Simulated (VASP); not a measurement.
Set up this calculation in VASP 6.6.1, as the native input.

| Quantity | Value |
| --- | --- |
| Task | single point |
| Functional | PBE |
| Potentials or basis | VASP PAW PBE potentials, release 64 (Hg_sv_GW, S_GW) |
| Cutoff | 450 eV |
| k mesh | 4 × 4 × 4 |
| Occupations | gaussian, width 0.02 eV |
| Spin | no spin polarisation |
| Further INCAR settings | ALGO = Fast; EDIFF = 1e-07 |

The structure of HgS lies in POSCAR:

```
HgS
1.0
    0.0000000000      2.7907650000      2.7907650000
    2.7907650000      0.0000000000      2.7907650000
    2.7907650000      2.7907650000      0.0000000000
Hg S
1 1
Direct
    0.0000000000      0.0000000000      0.0000000000
    0.5000000000      0.5000000000      0.5000000000
```

Measurements of this composition are mostly on another form, of space group No. 152.

These files were run (other wordings do the same):

INCAR

```
SYSTEM = HgS
PREC = Accurate
ENCUT = 450
EDIFF = 1E-7
ISMEAR = 0
SIGMA = 0.02
LREAL = .FALSE.
LASPH = .TRUE.
NELM = 100
ALGO = Fast
ISIF = 2
LWAVE = .FALSE.
LCHARG = .FALSE.
GGA = PE
```

KPOINTS

```
regular mesh
0
G
  4 4 4
  0 0 0
```

Potentials or basis: VASP PAW PBE potentials, release 64 (Hg_sv_GW, S_GW).

The run is started by

```console
$ cat potpaw_PBE.64/Hg_sv_GW/POTCAR potpaw_PBE.64/S_GW/POTCAR > POTCAR
$ mpirun -np 1 vasp_std > vasp.out
```

Results of the run:

```
Pressure               : -1.5 GPa
Band gap on the k mesh : none (metal or under the smearing width)
```

Caveat: the k mesh is coarse (spacing up to 0.49 Å⁻¹), so the values aren't converged.

Wall time 38 s on 1 thread of AMD EPYC 7571 (shared host), peak memory 0.12 GiB.
